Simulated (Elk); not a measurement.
A run of Elk 11.2.3 (patched build) is set up as follows.

The input elk.in:

```
tasks
  0
  21

xctype
  22

rgkmax
  8.0

gmaxvr
  14.0

lmaxapw
  10

lmaxo
  10

nrmtscf
  1.5

nempty
  8

epspot
  1e-06

epsengy
  1e-05

maxscl
  120

stype
  3

swidth
  0.001837466

tforce
  .true.

plot1d
  8 80
  0.0 0.0 0.0
  0.5 0.0 0.0
  0.3333333333 0.3333333333 0.0
  0.0 0.0 0.0
  0.0 0.0 0.5
  0.5 0.0 0.5
  0.3333333333 0.3333333333 0.5
  0.0 0.0 0.5

sppath
  './'

avec
  7.20174626095 0.00000000000 0.00000000000
  -3.60087313047 6.23689521355 0.00000000000
  0.00000000000 0.00000000000 11.78055266092

atoms
  2
  'Zn.in'
  2
  0.6666666667 0.3333333333 0.5000000000   0.000 0.000 0.000
  0.3333333333 0.6666666667 0.0000000000   0.000 0.000 0.000
  'S.in'
  2
  0.6666666667 0.3333333333 0.8850000000   0.000 0.000 0.000
  0.3333333333 0.6666666667 0.3850000000   0.000 0.000 0.000

ngridk
  8 8 5
```

The input Zn.in:

```
 'Zn'                                       : spsymb
 'zinc'                                     : spname
  -30.0000                                  : spzn
   119233.3130                              : spmass
  0.365148E-06    2.1300    37.9880    500    : rminsp, rmt, rmaxsp, nrmt
  10                                        : nstsp
   1   0   1   2.00000  T                   : nsp, lsp, ksp, occsp, spcore
   2   0   1   2.00000  T
   2   1   1   2.00000  T
   2   1   2   4.00000  T
   3   0   1   2.00000  T
   3   1   1   2.00000  F
   3   1   2   4.00000  F
   3   2   2   4.00000  F
   3   2   3   6.00000  F
   4   0   1   2.00000  F
   1                                        : apword
    0.1500   0  F                           : apwe0, apwdm, apwve
   0                                        : nlx
   5                                        : nlorb
   0   2                                    : lorbl, lorbord
    0.1500   0  F                           : lorbe0, lorbdm, lorbve
    0.1500   1  F
   1   2                                    : lorbl, lorbord
    0.1500   0  F                           : lorbe0, lorbdm, lorbve
    0.1500   1  F
   2   2                                    : lorbl, lorbord
    0.1500   0  F                           : lorbe0, lorbdm, lorbve
    0.1500   1  F
   1   2                                    : lorbl, lorbord
    0.1500   0  F                           : lorbe0, lorbdm, lorbve
   -3.0221   0  T
   2   2                                    : lorbl, lorbord
    0.1500   0  F                           : lorbe0, lorbdm, lorbve
   -0.3778   0  T
```

File S.in:

```
 'S'                                        : spsymb
 'sulphur'                                  : spname
  -16.0000                                  : spzn
   58450.91931                              : spmass
  0.500000E-06    1.9500    35.5775    400    : rminsp, rmt, rmaxsp, nrmt
   7                                        : nstsp
   1   0   1   2.00000  T                   : nsp, lsp, ksp, occsp, spcore
   2   0   1   2.00000  T
   2   1   1   2.00000  T
   2   1   2   4.00000  T
   3   0   1   2.00000  F
   3   1   1   2.00000  F
   3   1   2   2.00000  F
   1                                        : apword
    0.1500   0  F                           : apwe0, apwdm, apwve
   0                                        : nlx
  4    : nlorb
   0   2                                    : lorbl, lorbord
    0.1500   0  F                           : lorbe0, lorbdm, lorbve
    0.1500   1  F
   1   2                                    : lorbl, lorbord
    0.1500   0  F                           : lorbe0, lorbdm, lorbve
    0.1500   1  F
   0   2                                    : lorbl, lorbord
    0.1500   0  F                           : lorbe0, lorbdm, lorbve
   -0.6346   0  T
   2   2
    0.3000   0  F
    0.3000   1  F
```

Potentials or basis: APW+lo.

Run with:

```sh
$ OMP_NUM_THREADS=8 elk
```

Problem. What does it give for the largest force?

Solution. 0.309 eV/Å.

Problem. What does it give for the band gap on the k mesh?

Solution. 2.11 eV, direct.

Problem. Predict the band gap along the path.

Solution. 2.11 eV, direct.

Levels at the corners of the path, in eV from the valence-band top:
| point | band 20 | band 21 | band 22 | band 23 | band 24 | band 25 | band 26 | band 27 | band 28 | band 29 |
| --- | --- | --- | --- | --- | --- | --- | --- | --- | --- | --- |
| Γ | -0.87 | -0.87 | -0.01 | -0.01 | 0.00 | 2.11 | 2.87 | 6.17 | 6.17 | 6.48 |
| M | -4.26 | -3.20 | -2.28 | -1.59 | -0.99 | 3.48 | 4.16 | 5.04 | 7.01 | 7.31 |
| K | -4.41 | -3.93 | -2.25 | -2.25 | -2.25 | 4.30 | 5.86 | 5.86 | 7.72 | 7.79 |
| Γ | -0.87 | -0.87 | -0.01 | -0.01 | 0.00 | 2.11 | 2.87 | 6.17 | 6.17 | 6.48 |
| A | -2.80 | -0.46 | -0.46 | -0.46 | -0.46 | 3.39 | 3.39 | 6.61 | 6.61 | 6.61 |
| L | -4.95 | -1.68 | -1.68 | -1.55 | -1.55 | 3.48 | 3.48 | 5.02 | 5.02 | 8.86 |
| H | -4.83 | -3.16 | -3.16 | -1.27 | -1.27 | 4.42 | 4.42 | 6.32 | 6.32 | 7.22 |
| A | -2.80 | -0.46 | -0.46 | -0.46 | -0.46 | 3.39 | 3.39 | 6.61 | 6.61 | 6.61 |

Caveat: forces at this basis size can be off by some per cent; some core charge leaks from the spheres.

**Experimental background.**

A printed reference work, monograph reports, for a bulk crystal of ZnS at 4 K: band gap 3.911 eV (direct).

Against the measured gap of ZnS, 3.911 eV (direct; 4 K; a printed reference work, monograph), the calculated 2.11 eV is off by -1.80 eV. The value is that of PBEsol, without temperature or zero-point motion. Semilocal functionals fall short of measured gaps as a rule.

The PBEsol band structure behind this (4 atoms in its input) took 59 s of wall time on 8 threads of Arm Neoverse V2. The host was shared with other jobs, which can slow a run.
